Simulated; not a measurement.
Runs of the program on LaTe. The structure is cubic, space group Fm-3m (No. 225). The conventional cell has a = 6.436 Å, b = 6.436 Å, c = 6.436 Å, α = 90.00°, β = 90.00°, γ = 90.00°. La (site symmetry m-3m) has 6 Te at 3.22 Å as nearest neighbours. Te (site symmetry m-3m) has 6 La at 3.22 Å as nearest neighbours.

| task | level | cell | k mesh | cutoff (eV) | smearing | basis error allowed | pressure (GPa) | relaxed volume (Å³/atom) |
| --- | --- | --- | --- | --- | --- | --- | --- | --- |
| relaxation of cell and atoms | revPBE+D4 | relaxed | 7 × 7 × 7 | - | fermi-dirac 0.05 eV | 0.001 eV/atom | 0.0 | (b) |
| relaxation of cell and atoms | revPBE+D3(BJ) | relaxed | 7 × 7 × 7 | - | fermi-dirac 0.05 eV | 0.001 eV/atom | 0.0 | (a) |
| relaxation of cell and atoms | PBE | relaxed | 7 × 7 × 7 | - | fermi-dirac 0.05 eV | 0.001 eV/atom | 0.0 | 34.19 |
| relaxation of cell and atoms | RPBE | relaxed | 7 × 7 × 7 | - | fermi-dirac 0.05 eV | 0.001 eV/atom | 0.0 | 35.12 |
| single point | PBE | as given | 5 × 5 × 5 | 150 | fermi-dirac 0.02 eV | 0.002 eV/atom | 1.4 | - |

Alike in all rows: potentials or basis all-electron LAPW, scalar-relativistic; no spin polarisation.

Problem. Estimate the missing entries.

Solution. (a) 32.39; (b) 32.97.

Caveats: the k mesh is thin for a metal, which can move the energy by tens of meV per atom (some runs).

Wall time of the runs with 2 atoms in the input: PBE single point, 1.9 s; PBE cell relaxation, 9.9 s; revPBE+D4 cell relaxation, 10 s; revPBE+D3(BJ) cell relaxation, 12 s; RPBE cell relaxation, 13 s. They ran on 2 threads of Arm Neoverse V2. The times give a sense of scale, and aren't a controlled comparison. The hosts were shared, and the program was a development build.
